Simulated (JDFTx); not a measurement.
Th:

```
CELL_PARAMETERS angstrom
-2.05500 2.05500 2.05500
2.05500 -2.05500 2.05500
2.05500 2.05500 -2.05500
ATOMIC_POSITIONS crystal
Th 0.00000 0.00000 0.00000
```

This isn't the form of Th at room conditions, which is fcc.

Base run:

| Quantity | Value |
| --- | --- |
| Program | JDFTx 1.7.0 (patched build) |
| Functional | revPBE |
| Potentials or basis | unnamed-code-NC-SR-PBE with smoothed tails |
| Cutoff | 952 eV |
| Density cutoff | 3810 eV |
| k mesh | 9 × 9 × 9 |
| Occupations | fermi-dirac, width 0.05 eV |
| Spin | no spin polarisation |

Its results: band gap on the k mesh none (metal or under the smearing width); pressure -2.4 GPa.

Task: The run is repeated on the same cell with these changes: functional from revPBE to PBE. What comes out?

Result: Band gap on the k mesh none (metal or under the smearing width); pressure -3.4 GPa.

PBE binds more tightly than revPBE, so the same cell stands under less pressure.

Caveats: spin-orbit coupling is left out, which moves the levels of the heavy elements; the empty levels aren't tightly converged (some runs); the potentials were made for another functional, which shifts forces and pressure (some runs).

Wall time of the runs: revPBE single point, 3.8 min; PBE single point, 4 min. They ran on one thread of Arm Neoverse N1. Launch command: `jdftx -c 1 -i Th.in -o Th.out`. The times give a sense of scale, and aren't a controlled comparison. The hosts were shared with other jobs.
